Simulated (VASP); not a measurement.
AlIr under changes of volume

One of the cells (13.152 Å³/atom); the others are scaled copies at fixed shape and fractional positions:

```
CELL_PARAMETERS angstrom
2.97402 0.00000 0.00000
0.00000 2.97402 0.00000
0.00000 0.00000 2.97402
ATOMIC_POSITIONS crystal
Ir 0.50000 0.50000 0.50000
Al 0.00000 0.00000 0.00000
```

The cell comes from a database or a generator and needn't be the stable form of this composition.

```yaml
Program: VASP 6.6.1
Functional: LDA
Potentials_or_basis: VASP PAW LDA potentials, release 64 (Ir, Al)
Cutoff: 520 eV
k_mesh: 8 × 8 × 8
Occupations: fermi-dirac, width 0.05 eV
Spin: no spin polarisation
```

```tsv
volume (Å³/atom)	energy over the lowest point (meV/atom)	pressure (GPa)
12.626	18.19	11.6
12.889	?	?
13.152	0.00	0.0
13.415	4.16	-4.9
13.678	15.88	-9.3
```

Q: What does the run at 12.889 Å³/atom give?

A: Energy over the lowest point 4.34 meV/atom; pressure 5.5 GPa.

Worked out: A Birch-Murnaghan fit of order 2 (a polynomial in V^(-2/3)) to the other rows has its minimum at 13.15 Å³/atom with B0 = V·E''(V) = 258 GPa. It gives 4.42 meV/atom at 12.889 Å³/atom, against the run's 4.34, and -dE/dV = 5.4 GPa, against 5.5.

Energies are extrapolated to zero smearing.

Time and hardware: 5 timed runs behind this (LDA equation of state; inputs of 2 atoms) needed 4.5 to 5.5 s of wall time each (median 5 s), on one MPI rank of Intel Xeon Platinum 8488C (Sapphire Rapids). Launch command: `mpirun -np 1 vasp_std > vasp.out`. The hosts were shared with other jobs.
